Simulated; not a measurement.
Vibrational response of InTe

Computed with DFT PBE, scalar-relativistic, plane waves, PAW. Plane waves to 420 eV; Γ-centred k mesh 16×16×16; Fermi-Dirac smearing of 0.15 eV. No spin polarisation. Phonons by linear response, acoustic sum rule imposed.

Relaxed structure:
```yaml
crystal:
  lattice:
    - [0.00000, 3.14804, 3.14804]
    - [3.14804, 0.00000, 3.14804]
    - [3.14804, 3.14804, 0.00000]
  atoms:
    - { symbol: In, position: [0.00000, 0.00000, 0.00000] }
    - { symbol: Te, position: [0.50000, 0.50000, 0.50000] }
```

It was relaxed at this level from a cell as deposited in COD. In a metal, frequencies depend on the k mesh and the smearing, soft modes most. Spin–orbit coupling is left out, which matters for heavy elements.

Optical modes at Γ:
| frequency (cm⁻¹) | degeneracy |
| --- | --- |
| 74 | 3 |

All 3 optical modes at Γ are real: no displacement of atoms at fixed cell lowers the energy to second order. Strains and modes at other wave vectors aren't tested by this run.

Timing: the PBE phonon run behind this took 2 min of wall time on one thread of Arm Neoverse V2, with a peak memory of 1.4 GiB. The host was shared with other jobs. The program was a development build.
